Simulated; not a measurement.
**AgAu under changes of volume**

One of the cells (17.522 Å³/atom); the others are scaled copies at fixed shape and fractional positions:

```
CELL_PARAMETERS angstrom
2.93517 0.00000 0.00000
-1.46758 2.54193 0.00000
0.00000 0.00000 4.69691
ATOMIC_POSITIONS crystal
Au 0.66667 0.33333 0.00000
Ag 0.00000 0.00000 0.50000
```

The cell comes from a database or a generator and needn't be the stable form of this composition.

| Item | Value |
| --- | --- |
| Program | unnamed code |
| Functional | PBEsol |
| Potentials or basis | all-electron LAPW, scalar-relativistic |
| Cutoff | 260 eV (chosen from the basis error) |
| Basis error allowed | 0.0005 eV/atom |
| k mesh | 10 × 10 × 6 |
| Occupations | fermi-dirac, width 0.05 eV |
| Spin | no spin polarisation |

```tsv
volume (Å³/atom)	energy over the lowest point (meV/atom)	pressure (GPa)
16.470	4.04	3.5
16.821	0.00	0.3
17.171	2.47	-2.5
17.522	10.55	-4.9
17.872	?	?
18.223	40.88	-8.8
18.573	61.94	-10.4
```

Q: What does the run at 17.872 Å³/atom give?

A: Energy over the lowest point 23.56 meV/atom; pressure -7.0 GPa.

Worked out: A Birch-Murnaghan fit of order 3 (a polynomial in V^(-2/3)) to the other rows has its minimum at 16.86 Å³/atom with B0 = V·E''(V) = 140 GPa and B' = 5.4 at fixed shape and positions, which overstates the stiffness. It gives 23.54 meV/atom at 17.872 Å³/atom, against the run's 23.56, and -dE/dV = -7.0 GPa, against -7.0.

Energies are extrapolated to zero smearing.

The runs don't all hold the same shells in valence.

Cost: 7 timed runs behind this (PBEsol single point; inputs of 2 atoms) needed 35 to 43 s of wall time each (median 37 s), on one thread of Arm Neoverse V2. Launch command: `dft run input.yaml --threads 1 --pin off --max-ram 3072MiB --backend cpu --events-out ev --progress --plain --runs-dir out`. The hosts were shared, so the times are rough. The program was a development build.
